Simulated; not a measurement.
# Yb on a Pb site in TePb

All numbers are calculated (PBE+U (Yb 6 eV), no spin polarisation, no spin-orbit coupling; PAW set soft_2, 420 eV, k-mesh 2×2×2 shifted by half a step), not measured. The host itself was relaxed with PBE.

The relaxed host crystal (Kohn–Sham gap 0.83 eV):

```
CELL_PARAMETERS angstrom
0.00000 3.28478 3.28478
3.28478 0.00000 3.28478
3.28478 3.28478 0.00000
ATOMIC_POSITIONS crystal
Te 0.00000 0.00000 0.00000
Pb 0.50000 0.50000 0.50000
```

Supercell of 32 atoms, rows of the matrix [[-1,-1,3],[-1,-1,-1],[3,-1,-1]] times the cell vectors; Yb on a Pb site at (0.500, 0.500, 0.500) in fractions of the cell above. Atoms are relaxed at the host's cell.

Distances from the Yb atom (Å), by shell of the perfect crystal:

| shell | perfect crystal | relaxed, charge 0 |
| --- | --- | --- |
| 6 Te | 3.28 | 3.25 |

| charge | gap of the cell on the mesh (eV) | carriers |
| --- | --- | --- |
| 0 | 1.58 | none in the bands |

On this mesh the host's own supercell has a gap of 1.69 eV.

The moment on Yb matches Yb2+ (4f14) at charge 0.

No formation energy is given, since the elements' reference energies were found without the U used here.

Caveats: semilocal functionals make gaps too small, which shifts levels too; small supercell, so energies and levels can be off by tenths of an eV; the atoms kept the symmetry of the start, so a distorted state could lie lower.

Yb replaces Pb without leaving carriers in the bands, as expected for an isovalent substitution in which both cations are divalent. The closed 4f shell is not independently established, because a calculation without spin polarisation imposes the zero moment. The Te neighbours move slightly inward, from 3.28 to 3.25 Å, consistent with Yb2+ being smaller than divalent Pb and lacking its s lone pair.

The host gap of 0.83 eV is well above the known narrow gap of PbTe, despite the semilocal functional. The likely cause is the missing spin-orbit coupling, which would strongly lower the Pb p-derived conduction edge. The much larger supercell gaps probably reflect a mesh that misses the band extrema at L, so the decrease from 1.69 to 1.58 eV shows a change in the sampled states, not a narrowing of the fundamental gap. It could come from filled Yb 4f states near the valence edge or from the loss of Pb s and p contributions at the substituted site; the gap alone cannot distinguish these.

Time and hardware: 5 of the runs behind this needed 1.1 to 43 s of wall time each (median 12 s), on 8 threads of Arm Neoverse V1. Of these: PBE cell relaxation (2 atoms), 1.4 s; PBE single point (32 atoms), 12 s; PBE phonon run, 21 s; PBE+U relaxation (32 atoms), 43 s. Launch command: `dft run input.yaml --threads 8 --pin off --max-ram 16384MiB --backend cpu --events-out ev --progress --plain --runs-dir out`. Each time covers all that its run computed. The machines were shared, so the times are rough. The program was a development build.
